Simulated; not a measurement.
# NiTe: a line through an energy map

One line of a two-coordinate grid on NiTe (P6_3/mmc, No. 194; 4 atoms in the cell): volume per atom is varied, at c/a of the conventional cell = 1.437.

Computed with an electronic-structure code (DFT PBE, scalar-relativistic, plane waves, PAW, unless a step's input says otherwise).

41 further runs of the same task are left out: 41 set aside as unsound or not needed.

### 1 The starting structure

The structure is hexagonal, space group P6_3/mmc (No. 194). The conventional cell has a = 4.029 Å, b = 4.029 Å, c = 5.291 Å, α = 90.00°, β = 90.00°, γ = 120.00°. Around Ni (site symmetry -3m) lie 2 Ni at 2.65 Å and 6 Te at 2.68 Å. Te (site symmetry -6m2) is surrounded by 6 Ni at 2.68 Å.

As a file:

```cif
data_structure
_symmetry_space_group_name_H-M 'P6_3/mmc'
_symmetry_Int_Tables_number 194
_cell_length_a 4.0295
_cell_length_b 4.0295
_cell_length_c 5.2908
_cell_angle_alpha 90.000
_cell_angle_beta 90.000
_cell_angle_gamma 120.000
_cell_volume 74.40
loop_
_atom_site_label
_atom_site_type_symbol
_atom_site_symmetry_multiplicity
_atom_site_Wyckoff_symbol
_atom_site_fract_x
_atom_site_fract_y
_atom_site_fract_z
_atom_site_occupancy
Ni1 Ni 2 a 0.00000 0.00000 0.00000 1
Te1 Te 2 c 0.33333 0.66667 0.25000 1
```

It is the result of an earlier relaxation at this level (volume 18.60 Å³/atom; gap on the mesh: none (metal)).

### 2 Plan of the line

The energy is mapped over volume and the cell's shape.

First coordinate, volume per atom: 9 values from 17.111 to 20.087 Å³. Second coordinate, c/a of the conventional cell: 9 values from 1.164 to 1.481.

Nothing else is relaxed (symmetry fixes all fractional coordinates). Energies count from the relaxed crystal. Points are written as (first, second).

### 3 Point (17.111 Å³, 1.437)

Input file input.yaml:

```yaml
crystal:
  lattice:
    - [3.8026449285, 0.0, 0.0]
    - [-1.9013224642, 3.2931871097, 0.0]
    - [0.0, 0.0, 5.4655415558]
  atoms:
    - { symbol: Ni, position: [0.0, 0.0, 0.0] }
    - { symbol: Ni, position: [0.0, 0.0, 0.5] }
    - { symbol: Te, position: [0.3333333333, 0.6666666667, 0.25] }
    - { symbol: Te, position: [0.6666666667, 0.3333333333, 0.75] }
basis:
  ecutwfc: 520.0
kpoints:
  mp_grid: { grid: [12, 12, 8] }
hamiltonian:
  xc: pbe
scf:
  occupations: { method: gaussian, width: 0.15 }
output:
  forces: true
  stress: true
  eigenvalues: true
  write_density: true
  write_potential: true
  elf: true
  volumetric_format: npy
```

Run with:

```console
$ dft run input.yaml --threads 4 --pin off --max-ram 8192MiB --backend cpu --events-out ev --progress --plain --runs-dir out
```

The log of the run, cut to the lines that bear on the results:

```text
Warning: RAYON_NUM_THREADS=4 ignored (pool sized by the plan → 4); use --threads N
[...]
Pseudopotentials: kind: paw
Pseudopotential: Ni, paw, valence charge 18, recommended cutoff 420 eV (normal), Ni.paw
Pseudopotential: Te, paw, valence charge 16, recommended cutoff 420 eV (normal), Te.paw
Functional definition: PBE
[...]
Crystal: 4 atoms, lattice volume = 68.444 Å³
Basis set: ecut = 520 eV, 1875 PW (Γ), exchange–correlation on 60×60×90 points (8 copies of the dense FFT grid, shifted against one another)
Bands: 41, of which v1, the nominal top of the filled ones, is band 34 counted from 1 (33 counted from 0)
Symmetry: 24 space group operations
Space group: P63/mmc (ITA 194), of the structure as read, at distance tolerance 4.1e-5 Å
k-points: 95 of 1152
[...]
SCF iter   1: F=—  HF=-25639.766301 eV  |F-HF|=—  |Δ(HF+E_count)|=         —  Δρ=4.41e-3  dr2=3.51e-3  ethr=1.77e-3  ⟨swp⟩=6.4  Hψ=15212  notcnv=0
[...]
SCF iter   7: F=-25639.764744 eV  HF=-25639.764744 eV  |F-HF|=4.94e-8  |Δ(HF+E_count)|=   3.94e-8  Δρ=9.75e-6  dr2=6.11e-8  ethr=1.47e-10  ⟨swp⟩=11.8  Hψ=29680  notcnv=0
[...]
SCF converged after 7 iterations
Free energy (F): -25639.764744 eV
[...]
E sigma→0 (E₀):  -25639.750155 eV
Entropy (-TS):   -0.029177 eV (-7.294 meV/atom)
Fermi energy:    16.293478 eV
[...]
--- Forces (eV/Å), atoms counted from 1 ---
  atom   1  Ni    -0.00000000    -0.00000000    -0.00000000
  atom   2  Ni    -0.00000000    -0.00000000     0.00000000
  atom   3  Te     0.00000000     0.00000000    -0.00000000
  atom   4  Te     0.00000000    -0.00000000     0.00000000
[...]
--- Stress (GPa, compression-positive) ---
       14.334227       0.000000      -0.000000
        0.000000      14.334227      -0.000000
       -0.000000      -0.000000       5.287670
  P = ⅓ Tr σ = 11.3187 GPa (113.187 kbar)
--- Band table (eV; the first three rows and the last of 95) ---
[...]
```

It took 7 s on 4 threads of Arm Neoverse V1, shared host; peak memory 0.59 GiB.

Density in a lattice plane of the grid's cell (edges 3.80 and 5.47 Å, at 0.000 of the third edge), which holds Ni.

Values in e/Å³, 12 rows by 8 columns:
```
12.34  3.10  0.37  0.23  0.21  0.23  0.37  3.10
 0.67  0.40  0.27  0.30  0.33  0.30  0.27  0.40
 0.25  0.23  0.25  0.34  0.41  0.34  0.25  0.23
 0.67  0.40  0.27  0.30  0.33  0.30  0.27  0.40
12.34  3.10  0.37  0.23  0.21  0.23  0.37  3.10
60.88 11.09  0.49  0.19  0.15  0.19  0.49 11.09
12.34  3.10  0.37  0.23  0.21  0.23  0.37  3.10
 0.67  0.40  0.27  0.30  0.33  0.30  0.27  0.40
 0.25  0.23  0.25  0.34  0.41  0.34  0.25  0.23
 0.67  0.40  0.27  0.30  0.33  0.30  0.27  0.40
12.34  3.10  0.37  0.23  0.21  0.23  0.37  3.10
60.88 11.09  0.49  0.19  0.15  0.19  0.49 11.09
```
Columns run along the first of these edges and rows up along the second, over one cell in 8 and 12 even steps from the bottom left corner. Atoms in the plane (fractional): Ni at (0.00, 0.00), Ni at (0.00, 0.50).

ELF in the same plane.

Values, 12 rows by 8 columns:
```
0.41 0.27 0.19 0.35 0.37 0.35 0.19 0.27
0.18 0.17 0.33 0.50 0.49 0.50 0.33 0.17
0.23 0.27 0.44 0.51 0.48 0.51 0.44 0.27
0.18 0.17 0.33 0.50 0.49 0.50 0.33 0.17
0.41 0.27 0.19 0.35 0.37 0.35 0.19 0.27
0.73 0.39 0.18 0.23 0.22 0.23 0.18 0.39
0.41 0.27 0.19 0.35 0.37 0.35 0.19 0.27
0.18 0.17 0.33 0.50 0.49 0.50 0.33 0.17
0.23 0.27 0.44 0.51 0.48 0.51 0.44 0.27
0.18 0.17 0.33 0.50 0.49 0.50 0.33 0.17
0.41 0.27 0.19 0.35 0.37 0.35 0.19 0.27
0.73 0.39 0.18 0.23 0.22 0.23 0.18 0.39
```
Columns run along the first of these edges and rows up along the second, over one cell in 8 and 12 even steps from the bottom left corner. Atoms in the plane (fractional): Ni at (0.00, 0.00), Ni at (0.00, 0.50).

Both are smooth fields of the valence electrons: close to the nuclei they are not physical.

Maxima of ELF outside the ion cores: 0.57 beside Te, off the lines to its neighbours, 1.2 Å from Te; 0.56 on the Te–Ni line, 1.2 Å from Te.

Energy on the map's scale: 78 meV/atom.

### 4 The run at (17.483 Å³, 1.437)

input.yaml: that of step 3 with these lines changed.

```diff
@@ -2,5 +2,5 @@
   lattice:
-    - [3.8026449285, 0.0, 0.0]
-    - [-1.9013224642, 3.2931871097, 0.0]
-    - [0.0, 0.0, 5.4655415558]
+    - [3.8300046144, 0.0, 0.0]
+    - [-1.9150023072, 3.3168812927, 0.0]
+    - [0.0, 0.0, 5.5048656323]
   atoms:
@@ -22,5 +22 @@
   eigenvalues: true
-  write_density: true
-  write_potential: true
-  elf: true
-  volumetric_format: npy
```

Run with:

```console
$ dft run input.yaml --threads 4 --pin off --max-ram 8192MiB --backend cpu --events-out ev --progress --plain --runs-dir out
```

The log of the run, cut to the lines that bear on the results:

```text
[...]
SCF converged after 7 iterations
Free energy (F): -25639.855175 eV
[...]
E sigma→0 (E₀):  -25639.840364 eV
Entropy (-TS):   -0.029622 eV (-7.406 meV/atom)
Fermi energy:    15.823569 eV
[...]
--- Forces (eV/Å), atoms counted from 1 ---
  atom   1  Ni     0.00000000     0.00000000    -0.00000000
  atom   2  Ni     0.00000000     0.00000000     0.00000000
  atom   3  Te    -0.00000000     0.00000000     0.00000000
  atom   4  Te     0.00000000    -0.00000000     0.00000000
[...]
--- Stress (GPa, compression-positive) ---
       11.025913      -0.000000      -0.000000
       -0.000000      11.025913      -0.000000
       -0.000000      -0.000000       2.598370
  P = ⅓ Tr σ = 8.2167 GPa (82.167 kbar)
--- Band table (eV; the first three rows and the last of 95) ---
[...]
```

It took 5.4 s on 4 threads of Arm Neoverse V1, shared host; peak memory 0.59 GiB.

That is 55 meV/atom from the zero.

### 5 Point (17.855 Å³, 1.437)

input.yaml: that of step 4 with these lines changed.

```diff
@@ -2,5 +2,5 @@
   lattice:
-    - [3.8300046144, 0.0, 0.0]
-    - [-1.9150023072, 3.3168812927, 0.0]
-    - [0.0, 0.0, 5.5048656323]
+    - [3.8569788986, 0.0, 0.0]
+    - [-1.9284894493, 3.3402417081, 0.0]
+    - [0.0, 0.0, 5.5436357709]
   atoms:
```

Run with:

```console
$ dft run input.yaml --threads 4 --pin off --max-ram 8192MiB --backend cpu --events-out ev --progress --plain --runs-dir out
```

The log of the run, cut to the lines that bear on the results:

```text
Warning: RAYON_NUM_THREADS=4 ignored (pool sized by the plan → 4); use --threads N
[...]
Pseudopotentials: kind: paw
Pseudopotential: Ni, paw, valence charge 18, recommended cutoff 420 eV (normal), Ni.paw
Pseudopotential: Te, paw, valence charge 16, recommended cutoff 420 eV (normal), Te.paw
Functional definition: PBE
[...]
Crystal: 4 atoms, lattice volume = 71.420 Å³
Basis set: ecut = 520 eV, 1923 PW (Γ), exchange–correlation on 60×60×90 points (8 copies of the dense FFT grid, shifted against one another)
Bands: 41, of which v1, the nominal top of the filled ones, is band 34 counted from 1 (33 counted from 0)
Symmetry: 24 space group operations
Space group: P63/mmc (ITA 194), of the structure as read, at distance tolerance 4.1e-5 Å
k-points: 95 of 1152
[...]
SCF iter   1: F=—  HF=-25639.919764 eV  |F-HF|=—  |Δ(HF+E_count)|=         —  Δρ=3.93e-3  dr2=3.23e-3  ethr=1.77e-3  ⟨swp⟩=6.5  Hψ=15358  notcnv=0
[...]
SCF iter   7: F=-25639.918424 eV  HF=-25639.918424 eV  |F-HF|=3.57e-8  |Δ(HF+E_count)|=   2.18e-8  Δρ=8.30e-6  dr2=4.60e-8  ethr=1.47e-10  ⟨swp⟩=8.3  Hψ=17436  notcnv=0
[...]
SCF converged after 7 iterations
Free energy (F): -25639.918424 eV
[...]
E sigma→0 (E₀):  -25639.903407 eV
Entropy (-TS):   -0.030035 eV (-7.509 meV/atom)
Fermi energy:    15.373133 eV
[...]
--- Forces (eV/Å), atoms counted from 1 ---
  atom   1  Ni     0.00000000    -0.00000000     0.00000000
  atom   2  Ni    -0.00000000     0.00000000     0.00000000
  atom   3  Te     0.00000000     0.00000000     0.00000000
  atom   4  Te     0.00000000    -0.00000000     0.00000000
[...]
--- Stress (GPa, compression-positive) ---
        8.076981       0.000000       0.000000
       -0.000000       8.076981       0.000000
        0.000000       0.000000       0.221648
  P = ⅓ Tr σ = 5.4585 GPa (54.585 kbar)
--- Band table (eV; the first three rows and the last of 95) ---
[...]
```

Wall time 5.4 s (4 threads of Arm Neoverse V1, shared host); peak memory 0.6 GiB.

On the map this point reads 40 meV/atom.

### 6 Point (18.227 Å³, 1.437)

input.yaml: that of step 5 with these lines changed.

```diff
@@ -2,5 +2,5 @@
   lattice:
-    - [3.8569788986, 0.0, 0.0]
-    - [-1.9284894493, 3.3402417081, 0.0]
-    - [0.0, 0.0, 5.5436357709]
+    - [3.8835810733, 0.0, 0.0]
+    - [-1.9417905366, 3.3632798671, 0.0]
+    - [0.0, 0.0, 5.5818710766]
   atoms:
```

Run with:

```console
$ dft run input.yaml --threads 4 --pin off --max-ram 8192MiB --backend cpu --events-out ev --progress --plain --runs-dir out
```

The log of the run, cut to the lines that bear on the results:

```text
Warning: RAYON_NUM_THREADS=4 ignored (pool sized by the plan → 4); use --threads N
[...]
Pseudopotentials: kind: paw
Pseudopotential: Ni, paw, valence charge 18, recommended cutoff 420 eV (normal), Ni.paw
Pseudopotential: Te, paw, valence charge 16, recommended cutoff 420 eV (normal), Te.paw
Functional definition: PBE
[...]
Crystal: 4 atoms, lattice volume = 72.908 Å³
Basis set: ecut = 520 eV, 1959 PW (Γ), exchange–correlation on 60×60×90 points (8 copies of the dense FFT grid, shifted against one another)
Bands: 41, of which v1, the nominal top of the filled ones, is band 34 counted from 1 (33 counted from 0)
Symmetry: 24 space group operations
Space group: P63/mmc (ITA 194), of the structure as read, at distance tolerance 4.2e-5 Å
k-points: 95 of 1152
[...]
SCF iter   1: F=—  HF=-25639.958872 eV  |F-HF|=—  |Δ(HF+E_count)|=         —  Δρ=3.74e-3  dr2=3.01e-3  ethr=1.77e-3  ⟨swp⟩=6.6  Hψ=15375  notcnv=0
[...]
SCF iter   7: F=-25639.957502 eV  HF=-25639.957502 eV  |F-HF|=3.71e-8  |Δ(HF+E_count)|=   1.26e-8  Δρ=8.56e-6  dr2=4.71e-8  ethr=1.47e-10  ⟨swp⟩=8.7  Hψ=17780  notcnv=0
[...]
SCF converged after 7 iterations
Free energy (F): -25639.957502 eV
[...]
E sigma→0 (E₀):  -25639.942291 eV
Entropy (-TS):   -0.030422 eV (-7.605 meV/atom)
Fermi energy:    14.941040 eV
[...]
--- Forces (eV/Å), atoms counted from 1 ---
  atom   1  Ni     0.00000000     0.00000000    -0.00000000
  atom   2  Ni     0.00000000     0.00000000    -0.00000000
  atom   3  Te    -0.00000000     0.00000000    -0.00000000
  atom   4  Te     0.00000000    -0.00000000     0.00000000
[...]
--- Stress (GPa, compression-positive) ---
        5.447216       0.000000      -0.000000
       -0.000000       5.447216      -0.000000
       -0.000000      -0.000000      -1.879299
  P = ⅓ Tr σ = 3.0050 GPa (30.050 kbar)
--- Band table (eV; the first three rows and the last of 95) ---
[...]
```

Run time: 5.9 s. Hardware: 4 threads of Arm Neoverse V1, shared host; peak memory 0.6 GiB.

Energy on the map's scale: 30 meV/atom.

### 7 Grid point (18.971 Å³, 1.437)

input.yaml: that of step 6 with these lines changed.

```diff
@@ -2,5 +2,5 @@
   lattice:
-    - [3.8835810733, 0.0, 0.0]
-    - [-1.9417905366, 3.3632798671, 0.0]
-    - [0.0, 0.0, 5.5818710766]
+    - [3.9357187219, 0.0, 0.0]
+    - [-1.9678593609, 3.4084323954, 0.0]
+    - [0.0, 0.0, 5.656808519]
   atoms:
```

Run with:

```console
$ dft run input.yaml --threads 4 --pin off --max-ram 8192MiB --backend cpu --events-out ev --progress --plain --runs-dir out
```

The log of the run, cut to the lines that bear on the results:

```text
[...]
SCF converged after 8 iterations
Free energy (F): -25639.973511 eV
[...]
E sigma→0 (E₀):  -25639.957932 eV
Entropy (-TS):   -0.031159 eV (-7.790 meV/atom)
Fermi energy:    14.127770 eV
[...]
--- Forces (eV/Å), atoms counted from 1 ---
  atom   1  Ni     0.00000000    -0.00000000     0.00000000
  atom   2  Ni     0.00000000     0.00000000     0.00000000
  atom   3  Te     0.00000000     0.00000000     0.00000000
  atom   4  Te     0.00000000    -0.00000000     0.00000000
[...]
--- Stress (GPa, compression-positive) ---
        1.007723       0.000000       0.000000
        0.000000       1.007723       0.000000
        0.000000       0.000000      -5.377216
  P = ⅓ Tr σ = -1.1206 GPa (-11.206 kbar)
--- Band table (eV; the first three rows and the last of 95) ---
[...]
```

Run time: 7.1 s. Hardware: 4 threads of Arm Neoverse V1, shared host; peak memory 0.61 GiB.

On the map this point reads 26 meV/atom.

### 8 Grid point (19.343 Å³, 1.437)

input.yaml: that of step 7 with these lines changed.

```diff
@@ -2,5 +2,5 @@
   lattice:
-    - [3.9357187219, 0.0, 0.0]
-    - [-1.9678593609, 3.4084323954, 0.0]
-    - [0.0, 0.0, 5.656808519]
+    - [3.9612773916, 0.0, 0.0]
+    - [-1.9806386958, 3.4305668526, 0.0]
+    - [0.0, 0.0, 5.693543995]
   atoms:
```

Run with:

```console
$ dft run input.yaml --threads 4 --pin off --max-ram 8192MiB --backend cpu --events-out ev --progress --plain --runs-dir out
```

The log of the run, cut to the lines that bear on the results:

```text
[...]
SCF converged after 7 iterations
Free energy (F): -25639.954925 eV
[...]
E sigma→0 (E₀):  -25639.939160 eV
Entropy (-TS):   -0.031530 eV (-7.883 meV/atom)
Fermi energy:    13.744582 eV
[...]
--- Forces (eV/Å), atoms counted from 1 ---
  atom   1  Ni     0.00000000    -0.00000000    -0.00000000
  atom   2  Ni     0.00000000    -0.00000000     0.00000000
  atom   3  Te     0.00000000     0.00000000     0.00000000
  atom   4  Te    -0.00000000    -0.00000000     0.00000000
[...]
--- Stress (GPa, compression-positive) ---
       -0.860056      -0.000000       0.000000
       -0.000000      -0.860056       0.000000
        0.000000       0.000000      -6.825599
  P = ⅓ Tr σ = -2.8486 GPa (-28.486 kbar)
--- Band table (eV; the first three rows and the last of 95) ---
[...]
```

It took 6.2 s on 4 threads of Arm Neoverse V1, shared host; peak memory 0.61 GiB.

On the map this point reads 31 meV/atom.

### 9 Grid point (19.715 Å³, 1.437)

input.yaml: that of step 8 with these lines changed.

```diff
@@ -2,5 +2,5 @@
   lattice:
-    - [3.9612773916, 0.0, 0.0]
-    - [-1.9806386958, 3.4305668526, 0.0]
-    - [0.0, 0.0, 5.693543995]
+    - [3.9865104343, 0.0, 0.0]
+    - [-1.9932552171, 3.4524193086, 0.0]
+    - [0.0, 0.0, 5.7298114472]
   atoms:
```

Run with:

```console
$ dft run input.yaml --threads 4 --pin off --max-ram 8192MiB --backend cpu --events-out ev --progress --plain --runs-dir out
```

The log of the run, cut to the lines that bear on the results:

```text
[...]
SCF converged after 7 iterations
Free energy (F): -25639.921199 eV
[...]
E sigma→0 (E₀):  -25639.905239 eV
Entropy (-TS):   -0.031919 eV (-7.980 meV/atom)
Fermi energy:    13.375804 eV
[...]
--- Forces (eV/Å), atoms counted from 1 ---
  atom   1  Ni     0.00000000     0.00000000     0.00000000
  atom   2  Ni     0.00000000     0.00000000     0.00000000
  atom   3  Te     0.00000000     0.00000000     0.00000000
  atom   4  Te    -0.00000000    -0.00000000     0.00000000
[...]
--- Stress (GPa, compression-positive) ---
       -2.526023      -0.000000       0.000000
       -0.000000      -2.526023       0.000000
        0.000000       0.000000      -8.102352
  P = ⅓ Tr σ = -4.3848 GPa (-43.848 kbar)
--- Band table (eV; the first three rows and the last of 95) ---
[...]
```

Run time: 6 s. Hardware: 4 threads of Arm Neoverse V1, shared host; peak memory 0.62 GiB.

On the map this point reads 39 meV/atom.

### 10 Point (20.087 Å³, 1.437)

input.yaml: that of step 9 with these lines changed.

```diff
@@ -2,5 +2,5 @@
   lattice:
-    - [3.9865104343, 0.0, 0.0]
-    - [-1.9932552171, 3.4524193086, 0.0]
-    - [0.0, 0.0, 5.7298114472]
+    - [4.0114280274, 0.0, 0.0]
+    - [-2.0057140137, 3.4739985772, 0.0]
+    - [0.0, 0.0, 5.7656255037]
   atoms:
```

Run with:

```console
$ dft run input.yaml --threads 4 --pin off --max-ram 8192MiB --backend cpu --events-out ev --progress --plain --runs-dir out
```

The log of the run, cut to the lines that bear on the results:

```text
Warning: RAYON_NUM_THREADS=4 ignored (pool sized by the plan → 4); use --threads N
[...]
Pseudopotentials: kind: paw
Pseudopotential: Ni, paw, valence charge 18, recommended cutoff 420 eV (normal), Ni.paw
Pseudopotential: Te, paw, valence charge 16, recommended cutoff 420 eV (normal), Te.paw
Functional definition: PBE
[...]
Crystal: 4 atoms, lattice volume = 80.348 Å³
Basis set: ecut = 520 eV, 2151 PW (Γ), exchange–correlation on 60×60×90 points (8 copies of the dense FFT grid, shifted against one another)
Bands: 41, of which v1, the nominal top of the filled ones, is band 34 counted from 1 (33 counted from 0)
Symmetry: 24 space group operations
Space group: P63/mmc (ITA 194), of the structure as read, at distance tolerance 4.3e-5 Å
k-points: 95 of 1152
[...]
SCF iter   1: F=—  HF=-25639.875019 eV  |F-HF|=—  |Δ(HF+E_count)|=         —  Δρ=2.63e-3  dr2=2.26e-3  ethr=1.77e-3  ⟨swp⟩=6.6  Hψ=15452  notcnv=0
[...]
SCF iter   7: F=-25639.874013 eV  HF=-25639.874014 eV  |F-HF|=9.73e-8  |Δ(HF+E_count)|=   3.95e-9  Δρ=1.26e-5  dr2=9.71e-8  ethr=1.47e-10  ⟨swp⟩=3.0  Hψ=13556  notcnv=0
[...]
SCF converged after 7 iterations
Free energy (F): -25639.874013 eV
[...]
E sigma→0 (E₀):  -25639.857846 eV
Entropy (-TS):   -0.032334 eV (-8.084 meV/atom)
Fermi energy:    13.020709 eV
[...]
--- Forces (eV/Å), atoms counted from 1 ---
  atom   1  Ni    -0.00000000    -0.00000000     0.00000000
  atom   2  Ni    -0.00000000     0.00000000     0.00000000
  atom   3  Te     0.00000000     0.00000000     0.00000000
  atom   4  Te    -0.00000000    -0.00000000     0.00000000
[...]
--- Stress (GPa, compression-positive) ---
       -4.011969      -0.000000       0.000000
       -0.000000      -4.011969       0.000000
        0.000000       0.000000      -9.226455
  P = ⅓ Tr σ = -5.7501 GPa (-57.501 kbar)
--- Band table (eV; the first three rows and the last of 95) ---
[...]
```

It took 6.6 s on 4 threads of Arm Neoverse V1, shared host; peak memory 0.62 GiB.

On the map this point reads 51 meV/atom.

### 11 The line in numbers

```
volume per atom (Å³)  step  energy (meV/atom)  slope (meV/atom per Å³)  pressure (GPa)
              17.111     3                 78                      −71            11.3
              17.483     4                 55                      −51             8.2
              17.855     5                 40                      −34             5.5
              18.227     6                 30                      −19             3.0
              18.599     –                 25                       −5             0.8
              18.971     7                 26                        7            −1.1
              19.343     8                 31                       18            −2.8
              19.715     9                 39                       27            −4.4
              20.087    10                 51                       36            −5.8
```

Energies count from the relaxed crystal. Rows without a step come from runs not printed here or follow by symmetry. Slopes come from the forces (and the stress, where the cell changes), not from differences of energies.

Along the line the energy is lowest at 18.599 Å³, 25 meV/atom from the zero. Energies and slopes round the minimum, fitted together, put the minimum at 18.7515 Å³, with a curvature of about 33 meV/atom per (Å³)². V·d²E/dV² there is about 99 GPa, a bulk modulus under this line's constraint. The highest point computed, at 17.111 Å³, lies 53 meV/atom above the lowest. This is one cut through a surface in two coordinates; the map's lowest point lies off it. The runs treat Te without spin-orbit coupling. Spin polarisation is off in the runs that give these values; a magnetic solution could lie lower.
